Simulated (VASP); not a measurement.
# GaSe (R3m) in VASP: G0W0 quasiparticle levels with LDA

Aim: the G0W0 quasiparticle levels of GaSe with LDA.

Everything below comes from runs of VASP 6.6.1. Logs are shortened: lines on timing, memory, paths and dates and some standing lists are left out, and cuts for length are marked.

### Step 1. Starting point

It takes space group R3m (No. 160, trigonal). The conventional cell has a = 3.774 Å, b = 3.774 Å, c = 26.114 Å, α = 90.00°, β = 90.00°, γ = 120.00°. Around Se (site symmetry 3m) lie 3 Ga at 2.47 Å. Se (site symmetry 3m) is surrounded by 3 Ga at 2.47 Å. Around Ga (site symmetry 3m) lie 1 Ga at 2.44 Å and 3 Se at 2.47 Å. Around Ga (site symmetry 3m) lie 1 Ga at 2.44 Å and 3 Se at 2.47 Å.

Measurements of this composition are mostly on another form, of space group No. 187.

### Step 2. G0W0 quasiparticle levels, LDA

POSCAR

```
GaSe
1.0
    1.8870902652      1.0895120726      8.7046986292
   -1.8870902652      1.0895120726      8.7046986292
    0.0000000000     -2.1790241452      8.7046986292
Se Ga
2 2
Direct
    0.5759746700      0.5759746700      0.5759746700
    0.7576723700      0.7576723700      0.7576723700
    0.9535395200      0.9535395200      0.9535395200
    0.0468134400      0.0468134400      0.0468134400
```

INCAR.step1

```
ALGO     = Normal         # electronic algorithm
EDIFF    = 1E-8           # SCF threshold, eV
ENCUT    = 500            # plane-wave cutoff, eV
GGA      = CA             # functional
ISMEAR   = 0              # smearing method
KPAR     = 4            
LASPH    = T              # aspherical terms in the spheres
LCHARG   = F              # write CHGCAR
LREAL    = F              # projectors in reciprocal space
LWAVE    = T              # write WAVECAR
NELM     = 60             # most SCF steps
PREC     = Accurate       # precision mode
SIGMA    = 0.01           # smearing width, eV
```

INCAR.step2

```
ALGO     = Exact          # electronic algorithm
EDIFF    = 1E-8           # SCF threshold, eV
ENCUT    = 500            # plane-wave cutoff, eV
GGA      = CA             # functional
ISMEAR   = 0              # smearing method
ISTART   = 1            
KPAR     = 4            
LASPH    = T              # aspherical terms in the spheres
LCHARG   = F              # write CHGCAR
LOPTICS  = T              # frequency-dependent dielectric function
LREAL    = F              # projectors in reciprocal space
LWAVE    = T              # write WAVECAR
NBANDS   = 339            # bands
NELM     = 1              # most SCF steps
PREC     = Accurate       # precision mode
SIGMA    = 0.01           # smearing width, eV
```

INCAR.step3

```
ALGO     = EVGW0          # electronic algorithm
EDIFF    = 1E-8           # SCF threshold, eV
ENCUT    = 500            # plane-wave cutoff, eV
ENCUTGW  = 120            # cutoff of the response function
GGA      = CA             # functional
ISMEAR   = 0              # smearing method
ISTART   = 1            
KPAR     = 4            
LASPH    = T              # aspherical terms in the spheres
LCHARG   = F              # write CHGCAR
LREAL    = F              # projectors in reciprocal space
LWAVE    = F              # write WAVECAR
NBANDS   = 339            # bands
NBANDSGW = 27           
NELMGW   = 1            
NOMEGA   = 50             # frequency points
PREC     = Accurate       # precision mode
PRECFOCK = Fast         
SIGMA    = 0.01           # smearing width, eV
```

KPOINTS

```
k-points
0
Gamma
  4 4 4
```

Potentials or basis: VASP PAW LDA potentials, release 64 (Se_GW, Ga_d_GW).

Launch:

```console
$ cat potpaw_LDA.64/Se_GW/POTCAR potpaw_LDA.64/Ga_d_GW/POTCAR > POTCAR
$ cp INCAR.step1 INCAR
$ mpirun -np 4 vasp_std > vasp.out
$ cp INCAR.step2 INCAR
$ mpirun -np 4 vasp_std > vasp.out
$ cp INCAR.step3 INCAR
$ mpirun -np 4 vasp_std > vasp.out
```

OUTCAR:

```text
EDIFF = 1E-8
   ENCUT = 500
   ENCUTGW = 120
   GGA = CA
   ISMEAR = 0
   ISTART = 1
   LASPH = T
   LREAL = F
   NELMGW = 1
   PREC = Accurate
   PRECFOCK = Fast

 ion  position               nearest neighbor table
   1  0.576  0.576  0.576-   3 2.47   3 2.47   3 2.47
   2  0.758  0.758  0.758-   4 2.47   4 2.47   4 2.47
   3  0.954  0.954  0.954-   4 2.44   1 2.47   1 2.47   1 2.47
   4  0.047  0.047  0.047-   3 2.44   2 2.47   2 2.47   2 2.47

  LATTYP: Found a trigonal (rhomboedric) cell.
 ALAT       =     8.9732895000
 COS(alpha) =     0.9115471185

  Lattice vectors:

 A1 = (   1.8870902652,   1.0895120726,   8.7046986292)
 A2 = (  -1.8870902652,   1.0895120726,   8.7046986292)
 A3 = (   0.0000000000,  -2.1790241452,   8.7046986292)

Analysis of symmetry for initial positions (statically):
=====================================================================
 Subroutine PRICEL returns:
 Original cell was already a primitive cell.

 Routine SETGRP: Setting up the symmetry group for a
 trigonal (rhombohedral) supercell.

 Subroutine GETGRP returns: Found  6 space group operations
 (whereof  6 operations were pure point group operations)
 out of a pool of 12 trial point group operations.

The static configuration has the point symmetry C_3v.

Analysis of symmetry for dynamics (positions and initial velocities):
=====================================================================
 Subroutine PRICEL returns:
 Original cell was already a primitive cell.

 Routine SETGRP: Setting up the symmetry group for a
 trigonal (rhombohedral) supercell.

 Subroutine GETGRP returns: Found  6 space group operations
 (whereof  6 operations were pure point group operations)
 out of a pool of 12 trial point group operations.

The dynamic configuration has the point symmetry C_3v.

 Subroutine INISYM returns: Found  6 space group operations
 (whereof  6 operations are pure point group operations),
 and found     1 'primitive' translations

----------------------------------------------------------------------------------------

                                     Primitive cell

  volume of cell :     107.3816

  direct lattice vectors                    reciprocal lattice vectors
     1.887090265  1.089512073  8.704698629     0.264958179  0.152973676  0.038293495
    -1.887090265  1.089512073  8.704698629    -0.264958179  0.152973676  0.038293495
[... 48 lines left out ...]
  0.500000  0.000000  0.000000      3.000000
  0.250000  0.250000  0.000000      6.000000
  0.500000  0.250000  0.000000     12.000000
 -0.250000  0.250000  0.000000      6.000000
  0.500000  0.500000  0.000000      3.000000
  0.250000  0.250000  0.250000      2.000000
  0.500000  0.250000  0.250000      6.000000
 -0.250000  0.250000  0.250000      6.000000
  0.500000  0.500000  0.250000      6.000000
 -0.250000  0.500000  0.250000      6.000000
  0.500000  0.500000  0.500000      1.000000
   k-points           NKPTS =     13   k-points in BZ     NKDIM =     64   number of bands    NBANDS=    339
   number of dos      NEDOS =    301   number of ions     NIONS =      4
   total plane-waves  NPLWV = 343000
   dimension x,y,z NGX =    70 NGY =   70 NGZ =   70
   dimension x,y,z NGXF=   140 NGYF=  140 NGZF=  140
   ions per type =               2   2
   NGX,Y,Z   is equivalent  to a cutoff of  12.97, 12.97, 12.97 a.u.
   NGXF,Y,Z  is equivalent  to a cutoff of  25.94, 25.94, 25.94 a.u.
 SYSTEM =  unknown system
   PREC   = accura    normal or accurate (medium, high low for compatibility)
   ISTART =      1    job   : 0-new  1-cont  2-samecut
   ICHARG =      0    charge: 1-file 2-atom 10-const
   ISPIN  =      1    spin polarized calculation?
   LNONCOLLINEAR =      F non collinear calculations
   LSORBIT =      F    spin-orbit coupling
   LASPH  =      T    aspherical Exc in radial PAW
   ENCUT  =  500.0 eV  36.75 Ry    6.06 a.u.  16.36 16.36 16.36*2*pi/ulx,y,z
   NELM   =     60;   NELMIN=  2; NELMDL=  0     # of ELM steps
   EDIFF  = 0.1E-07   stopping-criterion for ELM
   LREAL  =      F    real-space projection
   EDIFFG = 0.1E-06   stopping-criterion for IOM
   NSW    =      0    number of steps for IOM
   IBRION =     -1    ionic relax: 0-MD 1-quasi-New 2-CG
   NFREE  =      0    steps in history (QN), initial steepest desc. (CG)
   ISIF   =      0    stress and relaxation
   ISYM   =      3    0-nonsym 1-usesym 2-fastsym
   POTIM  = 0.5000    time-step for ionic-motion
   TEBEG  =    0.0;   TEEND  =   0.0 temperature during run
   PSTRESS=    0.0 pullay stress
   NELECT =      38.0000    total number of electrons
   NUPDOWN=      -1.0000    fix difference up-down
   EMIN   =  10.00;   EMAX   =-10.00  energy-range for DOS
   EFERMI =   0.00;   METHOD = LEGACY
   ISMEAR =     0;   SIGMA  =   0.01  broadening in eV -4-tet -1-fermi 0-gaus
   EFERMI_NEDOS =   21; number of points for ismear=-14 and -15
   IALGO  =     38    algorithm
   IMIX   =      4    mixing-type and parameters
     AMIX     =   0.40;   BMIX     =  1.00
     AMIX_MAG =   1.60;   BMIX_MAG =  1.00
  volume/ion in A,a.u.               =      26.85       181.16
  Fermi-wavevector in a.u.,A,eV,Ry     =   1.157958  2.188223 18.243598  1.340867
  Thomas-Fermi vector in A             =   2.294565
   LORBIT       =      0    0 simple, 1 ext, 2 COOP (PROOUT), +10 PAW based schemes
   GGA     = CA    functional components
   LHFCALC =     T    Hartree Fock is set to
   PRECFOCK=fast      Normal, Fast or Accurate (Low or Medium for compatibility)
   ENCUT4O =  -1.0   cutoff for four orbital integrals eV
   NKREDX  =     1    reduce k-point grid by
   NKREDY  =     1    reduce k-point grid by
   NKREDZ  =     1    reduce k-point grid by
   AEXX    =    1.0000 exact exchange contribution
   HFSCREEN=    0.0000 screening length (either q_TF or 0.3 A-1)
   HFSCREENC=   0.0000 screening length for correlation (either q_TF or 0.3 A-1)
   ENCUTFOCK=  -1.0 apply spherical cutoff to Coloumb kernel
   IVDW    =     0    specifies the selected vdW correction
   LEPSILON=     F    determine dielectric tensor
   LRPA    =     F    only Hartree local field effects (RPA)
   LRPAFORCE           =     F    calculate RPA forces
   ENCUTGW             = 120.0    cutoff for response function in eV
   ENCUTGWSOFT         =  96.0    soft cutoff for Coulomb kernel in GW response function in eV
   ENCUTLF             =  -1.0    cutoff for local field effects
   NELMGW              =     1    number of iterations in solving QP/BSE equation
   NELMHF              =     1    number of iterations in the inner HF iteration
   NKREDLFX            =     1    NKREDLFY  =   1   NKREDLFZ  =   1
 non-spin polarized calculation
 Gauss-broadening in eV      SIGMA  =   0.01
  energy-cutoff  :      500.00
  volume of cell :      107.38
 maximum number of plane-waves:      2742
 NGX is ok and might be reduce to    70
  NGX = 36; NGY = 36; NGZ = 36
   NGX = 33   NGY = 33   NGZ = 33
 maximum number of plane-waves:       334
 NGX is ok and might be reduce to    36

 QP shifts <psi_nk| G(iteration)W_0 |psi_nk>: iteration 1
 for sc-GW calculations column KS-energies equals QP-energies in previous step
 and V_xc(KS)=  KS-energies - (<T + V_ion + V_H > + <T+V_H+V_ion>^1  + <V_x>^1)

 k-point   1 :       0.0000    0.0000    0.0000
  band No.  KS-energies  QP-energies   sigma(KS)   V_xc(KS)     V^pw_x(r,r')   Z            occupation Imag(sigma)

      1     -12.8448     -15.3077     -25.2439     -21.6100     -34.6628       0.6778       2.0000       0.2199
      2     -12.7149     -15.2640     -25.5692     -21.8396     -35.0212       0.6835       2.0000       0.2217
      3     -12.7149     -15.2640     -25.5692     -21.8396     -35.0212       0.6835       2.0000       0.2217
      4     -12.6516     -15.2203     -25.6612     -21.9051     -35.0853       0.6839       2.0000       0.1942
      5     -12.6516     -15.2203     -25.6612     -21.9051     -35.0853       0.6839       2.0000       0.1942
      6     -12.6516     -15.2203     -25.6612     -21.9051     -35.0853       0.6839       2.0000       0.1942
[... 391 lines left out ...]
     26       8.0423       8.4063      -8.2240      -8.6930      -4.0340       0.7762       0.0000      -0.0982
     27       9.9104      10.4613      -9.2503      -9.9852      -4.4867       0.7496       0.0000      -0.1959
```

OUTCAR.step2:

```text
EDIFF = 1E-8
   ENCUT = 500
   GGA = CA
   ISMEAR = 0
[... 994 lines left out ...]
  --------------------------------------------------------------------------------------------------------------
     0.00000    12.13150    12.13150     9.03169    -0.00000     0.00000    -0.00000
     1.54977    15.50689    15.50689     6.60567    -0.00000     0.00000    -0.00000
     3.09954    15.85851    15.85851     8.36143    -0.00000    -0.00000    -0.00000
     4.64930    -7.99907    -7.99907     0.46183    -0.00000     0.00000    -0.00000
     6.19907     0.02220     0.02220    -3.90553     0.00000     0.00000    -0.00000
     7.74884    -3.55059    -3.55059    -1.75115     0.00000    -0.00000    -0.00000
[... 92 lines left out ...]
   151.87725     0.98088     0.98088     0.98209     0.00000    -0.00000     0.00000
   153.42702     0.98135     0.98135     0.98253     0.00000    -0.00000     0.00000
```

It took 47 min on 4 MPI ranks of Intel Xeon Platinum 8488C (Sapphire Rapids), shared host; peak memory 2.5 GiB.

Results:

| Item | Value |
| --- | --- |
| Band gap on the k mesh, mean-field level | 1.11 eV, direct |
| Quasiparticle gap | 2.26 eV |
| Least direct quasiparticle gap | 2.26 eV |

Caveat: the k mesh is coarse (spacing up to 0.48 Å⁻¹), so the values aren't converged; bands, screening cutoff and mesh are small and nothing is extrapolated, so the quasiparticle values aren't converged. A k mesh can miss the band edges.
